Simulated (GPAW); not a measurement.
## LaSe in GPAW: convergence with k mesh

LaSe:

```
CELL_PARAMETERS angstrom
3.71358 0.00000 0.00000
0.00000 3.71358 0.00000
0.00000 0.00000 3.71358
ATOMIC_POSITIONS crystal
La 0.00000 0.00000 0.00000
Se 0.50000 0.50000 0.50000
```

The cell comes from a database or a generator and needn't be the stable form of this composition.

```yaml
Program: GPAW 26.7.0
Task: convergence study
Functional: PBE
Potentials_or_basis: GPAW PAW data sets (gpaw-data 1.2.1)
Cutoff: 800 eV
Basis: pw
k_mesh: 2 × 2 × 2
Occupations: fermi-dirac, width 0.05 eV
Spin: no spin polarisation
```

These are the settings of the first run; the series varies k mesh, with any setting tied to it.

Hardware: 1 thread of Intel(R) Xeon(R) 6975P-C (Granite Rapids), with other jobs on the host.

```
      k mesh  energy less the tightest run, at zero smearing (meV/atom)  pressure (GPa)  SCF cycles  CPU time (s)  peak memory (GiB)
   2 × 2 × 2                                                     157.46            2.07           9           4.5               0.18
   3 × 3 × 3                                                     -32.64           -0.39           9           4.5               0.17
   4 × 4 × 4                                                      -7.99            0.15           9           6.8               0.18
   5 × 5 × 5                                                      -2.77            0.21           9           6.9               0.18
   6 × 6 × 6                                                      10.58            0.25           9            11               0.19
   7 × 7 × 7                                                       3.71            0.05           9            11               0.19
   8 × 8 × 8                                                      -4.96            0.07           9            18               0.22
10 × 10 × 10                                                       0.00            0.17           9            26               0.25
```

Not settled before the last step: the energy (to 1 meV/atom), the pressure (to 0.1 GPa). Meshes of other sizes hit other points, so gaps and Fermi surfaces needn't settle smoothly. The tightest run that finished is the yardstick and may itself not be fully converged.

Caveat, for the tightest run too: one-centre terms of the f shell are cut off. The run has no spin-orbit coupling, so splittings on La are missing.
